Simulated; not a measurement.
Space group Pm-3m (No. 221). a = 3.973 Å, b = 3.973 Å, c = 3.973 Å, α = 90.00°, β = 90.00°, γ = 90.00°
| atom | site | symmetry | x | y | z |
| --- | --- | --- | --- | --- | --- |
| Sc | 1a | m-3m | 0.0000 | 0.0000 | 0.0000 |
| F | 3d | 4/mm.m | 0.5000 | 0.0000 | 0.0000 |

Equation of state of this ScF₃ structure (not necessarily the ground state), with shape and atoms relaxed at each volume where symmetry leaves them free. Level of theory: DFT LDA, scalar-relativistic, plane waves, PAW.

Cutoff 420 eV; k points 6×6×6 on the computed 4-atom cell (Γ-centred); Gaussian smearing, width 0.02 eV; no spin polarisation.

```
V (Å³/atom) E − E(largest V) (meV/atom) P (GPa) gap on mesh (eV)
     13.797                        50.38    18.04              6.98
     14.267                         5.92    12.37              6.82
     14.737                       -23.02     7.55              6.67
     15.208                       -39.12     3.46              6.51
     15.678                       -44.00    -0.01              6.36
     16.148                       -39.53    -2.96              6.21
     16.619                       -27.10    -5.47              6.07
     17.246                         0.00    -8.25              5.88
```

Task: Fit a third-order Birch–Murnaghan equation to E(V).

Result: V0 = 15.68 Å³/atom, B0 = 107 GPa, B0' = 4.4.

Wall time of the runs with 4 atoms in the input, where recorded: LDA single point (4 runs), 0.74 to 0.92 s each; LDA cell relaxation, 5.2 s. They ran on one thread of Intel Xeon 6975P-C (Granite Rapids). This isn't a like-for-like benchmark. The hosts were shared, so the times are rough. The program was a development build.
